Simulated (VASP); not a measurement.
# BaF2 (Fm-3m) in VASP: single point with PBEsol

Aim: the single point of BaF2 with PBEsol.

Everything below comes from runs of VASP 6.6.1. Logs are shortened: lines on timing, memory, paths and dates and some standing lists are left out, and cuts for length are marked.

### 1 Starting point

Symmetry: Fm-3m, No. 225, cubic system. The conventional cell has a = 6.138 Å, b = 6.138 Å, c = 6.138 Å, α = 90.00°, β = 90.00°, γ = 90.00°. Ba (site symmetry m-3m) is surrounded by 8 F at 2.66 Å. F (site symmetry -43m) is surrounded by 4 Ba at 2.66 Å.

The cell comes from a database or a generator and needn't be the stable form of this composition.

### 2 Single point, PBEsol

Contents of INCAR:

```
  PREC = Accurate
  ENCUT = 520
  EDIFF = 1E-6
  ISMEAR = -1
  SIGMA = 0.01
  LREAL = F
  LASPH = T
  NELM = 80
  ALGO = Normal
  ISIF = 2
  LWAVE = F
  LCHARG = F
  GGA = PS
  NBANDS = 19
  ISYM = 0
```

Contents of KPOINTS:

```
Automatic mesh
0
Gamma
  2 3 3
  0.25 0.25 0.25
```

Contents of POSCAR:

```
BaF2
1.0
    0.0000000008      3.0689858239      3.0689858239
    3.0689858243     -0.0000000004      3.0689858235
    3.0689858243      3.0689858235     -0.0000000004
Ba F
1 2
Direct
    0.0000000000      0.0000000000      0.0000000000
    0.2500000000      0.2500000000      0.2500000000
    0.7500000000      0.7500000000      0.7500000000
```

Potentials or basis: VASP PAW PBE potentials, release 64 (Ba_sv, F).

Launch:

```console
> cat potpaw_PBE.64/Ba_sv/POTCAR potpaw_PBE.64/F/POTCAR > POTCAR
> mpirun -np 1 vasp_std > vasp.out
```

OUTCAR:

```text
PREC = Accurate
   ENCUT = 520
   EDIFF = 1E-6
   ISMEAR = -1
   LREAL = F
   LASPH = T
   NELM = 80
   ISIF = 2
   GGA = PS
   ISYM = 0

 ion  position               nearest neighbor table
   1  0.000  0.000  0.000-   3 2.66   3 2.66   3 2.66   2 2.66   3 2.66   2 2.66   2 2.66   2 2.66

   2  0.250  0.250  0.250-   1 2.66   1 2.66   1 2.66   1 2.66
   3  0.750  0.750  0.750-   1 2.66   1 2.66   1 2.66   1 2.66

IMPORTANT INFORMATION: All symmetrisations will be switched off!
NOSYMM: (Re-)initialisation of all symmetry stuff for point group C_1.

----------------------------------------------------------------------------------------

                                     Primitive cell

  volume of cell :      57.8116

  direct lattice vectors                    reciprocal lattice vectors
     0.000000001  3.068985824  3.068985824    -0.162920270  0.162920270  0.162920270
     3.068985824 -0.000000000  3.068985823     0.162920270 -0.162920270  0.162920270
     3.068985824  3.068985823 -0.000000000     0.162920270  0.162920270 -0.162920270

  length of vectors
     4.340201375  4.340201375  4.340201375     0.282186186  0.282186186  0.282186186

  position of ions in fractional coordinates (direct lattice)
     0.000000000  0.000000000  0.000000000
     0.250000000  0.250000000  0.250000000
     0.750000000  0.750000000  0.750000000

  ion indices of the primitive-cell ions
   primitive index   ion index
                 1           1
                 2           2
                 3           3

----------------------------------------------------------------------------------------

 KPOINTS: Automatic mesh

Automatic generation of k-mesh.
 Grid dimensions read from file:
 generate k-points for:    2    3    3

 Generating k-lattice:

  Cartesian coordinates                     Fractional coordinates (reciprocal lattice)
    -0.081460135  0.081460135  0.081460135     0.500000000  0.000000000 -0.000000000
     0.054306757 -0.054306757  0.054306757     0.000000000  0.333333333 -0.000000000
     0.054306757  0.054306757 -0.054306757     0.000000000 -0.000000000  0.333333333

  Length of vectors
     0.141093093  0.094062062  0.094062062

  Shift w.r.t. Gamma in fractional coordinates (k-lattice)
     0.250000000  0.250000000  0.250000000

 -----------------------------------------------------------------------------
|                                                                             |
|           W    W    AA    RRRRR   N    N  II  N    N   GGGG   !!!           |
|           W    W   A  A   R    R  NN   N  II  NN   N  G    G  !!!           |
|           W    W  A    A  R    R  N N  N  II  N N  N  G       !!!           |
|           W WW W  AAAAAA  RRRRR   N  N N  II  N  N N  G  GGG   !            |
|           WW  WW  A    A  R   R   N   NN  II  N   NN  G    G                |
|           W    W  A    A  R    R  N    N  II  N    N   GGGG   !!!           |
|                                                                             |
|     Your reciprocal lattice and k-lattice belong to different lattice       |
|     classes:                                                                |
|                                                                             |
|        The reciprocal lattice is body-centered cubic,                       |
|        whereas your k-lattice is base-centered monoclinic.                  |
|                                                                             |
|     Results are often still useful ...                                      |
|                                                                             |
 -----------------------------------------------------------------------------

 WARNING: IBZKPT: internal override: KBLOWUP is changed to .FALSE.
      ... skipping the blow-up phase ...

 Subroutine IBZKPT returns following result:
 ===========================================

 Found     18 irreducible k-points:

 Following reciprocal coordinates:
            Coordinates               Weight
  0.125000  0.083333  0.083333      1.000000
 -0.375000  0.083333  0.083333      1.000000
  0.125000  0.416667  0.083333      1.000000
 -0.375000  0.416667  0.083333      1.000000
  0.125000 -0.250000  0.083333      1.000000
 -0.375000 -0.250000  0.083333      1.000000
[... 10 lines left out ...]
  0.125000 -0.250000 -0.250000      1.000000
 -0.375000 -0.250000 -0.250000      1.000000
   k-points           NKPTS =     18   k-points in BZ     NKDIM =     18   number of bands    NBANDS=     19
   number of dos      NEDOS =    301   number of ions     NIONS =      3
   total plane-waves  NPLWV =  32768
   dimension x,y,z NGX =    32 NGY =   32 NGZ =   32
   dimension x,y,z NGXF=    64 NGYF=   64 NGZF=   64
   ions per type =               1   2
   NGX,Y,Z   is equivalent  to a cutoff of  12.26, 12.26, 12.26 a.u.
   NGXF,Y,Z  is equivalent  to a cutoff of  24.51, 24.51, 24.51 a.u.
 SYSTEM =  unknown system
   PREC   = accura    normal or accurate (medium, high low for compatibility)
   ISTART =      0    job   : 0-new  1-cont  2-samecut
   ICHARG =      2    charge: 1-file 2-atom 10-const
   ISPIN  =      1    spin polarized calculation?
   LNONCOLLINEAR =      F non collinear calculations
   LSORBIT =      F    spin-orbit coupling
   LASPH  =      T    aspherical Exc in radial PAW
   ENCUT  =  520.0 eV  38.22 Ry    6.18 a.u.   8.07  8.07  8.07*2*pi/ulx,y,z
   NELM   =     80;   NELMIN=  2; NELMDL= -5     # of ELM steps
   EDIFF  = 0.1E-05   stopping-criterion for ELM
   LREAL  =      F    real-space projection
   EDIFFG = 0.1E-04   stopping-criterion for IOM
   NSW    =      0    number of steps for IOM
   IBRION =     -1    ionic relax: 0-MD 1-quasi-New 2-CG
   NFREE  =      0    steps in history (QN), initial steepest desc. (CG)
   ISIF   =      2    stress and relaxation
   ISYM   =      0    0-nonsym 1-usesym 2-fastsym
   POTIM  = 0.5000    time-step for ionic-motion
   TEBEG  =    0.0;   TEEND  =   0.0 temperature during run
   PSTRESS=    0.0 pullay stress
   NELECT =      24.0000    total number of electrons
   NUPDOWN=      -1.0000    fix difference up-down
   EMIN   =  10.00;   EMAX   =-10.00  energy-range for DOS
   EFERMI =   0.00;   METHOD = LEGACY
   ISMEAR =    -1;   SIGMA  =   0.01  broadening in eV -4-tet -1-fermi 0-gaus
   EFERMI_NEDOS =   21; number of points for ismear=-14 and -15
   IALGO  =     38    algorithm
   IMIX   =      4    mixing-type and parameters
     AMIX     =   0.40;   BMIX     =  1.00
     AMIX_MAG =   1.60;   BMIX_MAG =  1.00
  volume/ion in A,a.u.               =      19.27       130.04
  Fermi-wavevector in a.u.,A,eV,Ry     =   1.221257  2.307841 20.292660  1.491468
  Thomas-Fermi vector in A             =   2.356446
   LORBIT       =      0    0 simple, 1 ext, 2 COOP (PROOUT), +10 PAW based schemes
   GGA     = PS    functional components
   LHFCALC =     F    Hartree Fock is set to
   AEXX    =    0.0000 exact exchange contribution
   IVDW    =     0    specifies the selected vdW correction
   LEPSILON=     F    determine dielectric tensor
   LRPA    =     F    only Hartree local field effects (RPA)
 non-spin polarized calculation
  energy-cutoff  :      520.00
  volume of cell :       57.81
 maximum number of plane-waves:      1567
   NGX = 17   NGY = 17   NGZ = 17

 number of electron      23.9999988 magnetization

 Free energy of the ion-electron system (eV)
  ---------------------------------------------------
  ext. energy  EPLUGINS =         0.00000000
  ---------------------------------------------------
  free energy    TOTEN  =       -17.63583375 eV

  energy without entropy =      -17.63583375  energy(sigma->0) =      -17.63583375

 E-fermi :  -1.8015     XC(G=0):  -9.0580

 val. band max:       -2.0991734333   @ k =  -0.3750  -0.2500  -0.2500
 cond. band min:       4.9498132871   @ k =   0.1250   0.0833   0.0833
 fundamental gap:      7.0489867204
 Fermi energy:        -1.8014534981

 k-point     1 :       0.1250    0.0833    0.0833
  band No.  band energies     occupation
      1     -25.0492      2.00000
      2     -20.9317      2.00000
      3     -20.8663      2.00000
      4      -9.8910      2.00000
      5      -9.8721      2.00000
      6      -9.8688      2.00000
[... 11 lines left out ...]
     18       9.5304      0.00000
     19      13.0333      0.00000

 k-point     2 :      -0.3750    0.0833    0.0833
  band No.  band energies     occupation
      1     -24.8230      2.00000
      2     -21.1774      2.00000
      3     -21.0091      2.00000
      4     -10.0602      2.00000
      5     -10.0588      2.00000
      6      -9.9958      2.00000
[... 11 lines left out ...]
     18       9.7114      0.00000
     19      11.8824      0.00000

 k-point     3 :       0.1250    0.4167    0.0833
  band No.  band energies     occupation
      1     -24.8609      2.00000
      2     -21.1181      2.00000
      3     -21.0053      2.00000
      4     -10.0426      2.00000
      5     -10.0359      2.00000
      6      -9.9692      2.00000
[... 11 lines left out ...]
     18       9.8383      0.00000
     19      11.7316      0.00000

 k-point     4 :      -0.3750    0.4167    0.0833
  band No.  band energies     occupation
      1     -24.7306      2.00000
      2     -21.2300      2.00000
      3     -21.1074      2.00000
      4     -10.2982      2.00000
      5     -10.1861      2.00000
      6      -9.8031      2.00000
[... 275 lines left out ...]
     18      11.0455      0.00000
     19      12.5263      0.00000

 k-point    17 :       0.1250   -0.2500   -0.2500
  band No.  band energies     occupation
      1     -24.8342      2.00000
      2     -21.1359      2.00000
      3     -21.0309      2.00000
      4     -10.1656      2.00000
      5     -10.1655      2.00000
      6      -9.7704      2.00000
[... 11 lines left out ...]
     18       9.9769      0.00000
     19      12.5969      0.00000

 k-point    18 :      -0.3750   -0.2500   -0.2500
  band No.  band energies     occupation
      1     -24.8964      2.00000
      2     -21.0654      2.00000
      3     -20.9981      2.00000
      4     -10.0304      2.00000
      5      -9.9812      2.00000
      6      -9.9681      2.00000
[... 11 lines left out ...]
     18       9.8377      0.00000
     19      11.8830      0.00000

------------------------ aborting loop because EDIFF is reached ----------------------------------------

  FORCE on cell =-STRESS in cart. coord.  units (eV):
  Direction    XX          YY          ZZ          XY          YZ          ZX
  --------------------------------------------------------------------------------------
  -------------------------------------------------------------------------------------
  Total        0.4453015      0.4467732      0.4467713      0.0000467     -0.0021322      0.0000491
  in kB       12.3409921     12.3817800     12.3817275      0.0012930     -0.0590923      0.0013616
  external PRESSURE =      12.3681665 kB  Pullay stress =       0.0000000 kB

 VOLUME and BASIS-vectors are now :
 -----------------------------------------------------------------------------
  energy-cutoff  :      520.00
  volume of cell :       57.81
      direct lattice vectors                 reciprocal lattice vectors
     0.000000001  3.068985824  3.068985824    -0.162920270  0.162920270  0.162920270
     3.068985824 -0.000000000  3.068985823     0.162920270 -0.162920270  0.162920270
     3.068985824  3.068985823 -0.000000000     0.162920270  0.162920270 -0.162920270

 POSITION                                       TOTAL-FORCE (eV/Angst)
 -----------------------------------------------------------------------------------
      0.00000      0.00000      0.00000        -0.000000     -0.000000      0.000000
      1.53449      1.53449      1.53449         0.000620      0.000570      0.000570
      4.60348      4.60348      4.60348        -0.000620     -0.000570     -0.000570
 -----------------------------------------------------------------------------------
    total drift:                                0.000001      0.000000     -0.000000

  FREE ENERGIE OF THE ION-ELECTRON SYSTEM (eV)
  ---------------------------------------------------
  free  energy   TOTEN  =       -17.6358337504 eV

  energy  without entropy=      -17.6358337504  energy(sigma->0) =      -17.63583375
```

Wall time 6.5 s (1 thread of Intel Xeon 6975P-C (Granite Rapids), shared host); peak memory 0.18 GiB.

Results:

```
Free energy            : -17.6358 eV
Pressure               : 1.2 GPa
Band gap on the k mesh : 7.05 eV, indirect (least direct gap 7.10 eV)
```

Levels at points of the mesh, in eV from the valence-band top:
```
           k point  band 9  band 10  band 11  band 12  band 13  band 14  band 15  band 16
(0.12, 0.08, 0.08)   -1.47    -0.16    -0.09    -0.05     7.05     9.21     9.28    11.45
```

Caveat: the k mesh is coarse (spacing up to 0.89 Å⁻¹), so the values aren't converged; the PAW data sets were made with another functional, which shifts forces and pressure a little; spin-orbit coupling is left out, which moves the levels of the heavy elements. A k mesh can miss the band edges.
